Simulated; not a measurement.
# BeAu (P2_13) under several functionals

**What was measured.**

From “Fermi surface, possible unconventional fermions, and unusually robust resistive critical fields in the chiral-structured superconductor AuBe”, 2018, arxiv:1812.02830, for a bulk crystal of BeAu at 300 K: lattice constant a 4.659 Å.

Plane-wave DFT with scalar-relativistic PAW potentials. The same structure was relaxed (cell and atoms, symmetry kept) in separate runs at each level. No spin polarisation.

| level | cutoff (eV) | k mesh | V (Å³/atom) | a (Å) | B0 (GPa) |
| --- | --- | --- | --- | --- | --- |
| LDA | 420 | 8×8×8 | 12.324 | 4.620 | – |
| PBE+D3(BJ) | 420 | 8×8×8 | 12.558 | 4.649 | – |
| PBEsol | 420 | 8×8×8 | 12.640 | 4.659 | 166 |
| r2SCAN | 500 | 8×8×8 | 12.860 | 4.686 | 159 |

Task: Where does PBE (420 eV, k mesh 8×8×8) fall?

Result: V (Å³/atom) 13.075, a (Å) 4.712. Its volume is the largest of the set. The usual order of volumes, LDA < PBEsol < PBE, holds here (12.324, 12.640, 13.075 Å³/atom). As a rule LDA overbinds; PBEsol, built on the gradient expansion of slowly varying densities, lies between LDA and PBE; PBE's stronger gradient term for exchange weakens bonds. Adding D3 to PBE changes the volume by -4.0 %; the term is attractive, so it pulls cells in. In metals the pairwise form ignores screening by the conduction electrons, so it can pull in too far. r2SCAN lies 1.6 % under PBE in volume. B0 goes from 165.6 to 159.2 GPa as the volume grows by 1.7 %; on one curve with B' = 4.9 the volume alone, B ∝ V^(−B'), would give 152.3 GPa, and the rest of the difference is the functional's own stiffness.

For PBE: Measured lattice constant a of BeAu: 4.659 Å (300 K; “Fermi surface, possible unconventional fermions, and unusually robust resistive critical fields in the chiral-structured superconductor AuBe”, 2018, arxiv:1812.02830). This calculation gives 4.712 Å (+1.1 %). The calculations are for 0 K without zero-point motion.

Spin–orbit coupling is left out, which can shift energies with elements as heavy as these.

Wall times with 8 atoms in the input, where recorded: PBEsol relaxation (7 runs), 16 to 41 s each; PBE+D3(BJ) cell relaxation, 45 s; r2SCAN relaxation (7 runs), 28 to 62 s each; PBE cell relaxation, 60 s; PBEsol cell relaxation, 62 s; r2SCAN cell relaxation, 1.7 min; LDA cell relaxation, 2.2 min. They ran on 2 threads of various AMD EPYC, Arm Neoverse and Intel Xeon processors. Launch command of the longest: `dft run input.yaml --threads 2 --pin off --max-ram 6144MiB --backend cpu --events-out ev --progress --plain --runs-dir out`. This isn't a like-for-like benchmark. The hosts were shared, so the times are rough. The program was a development build.
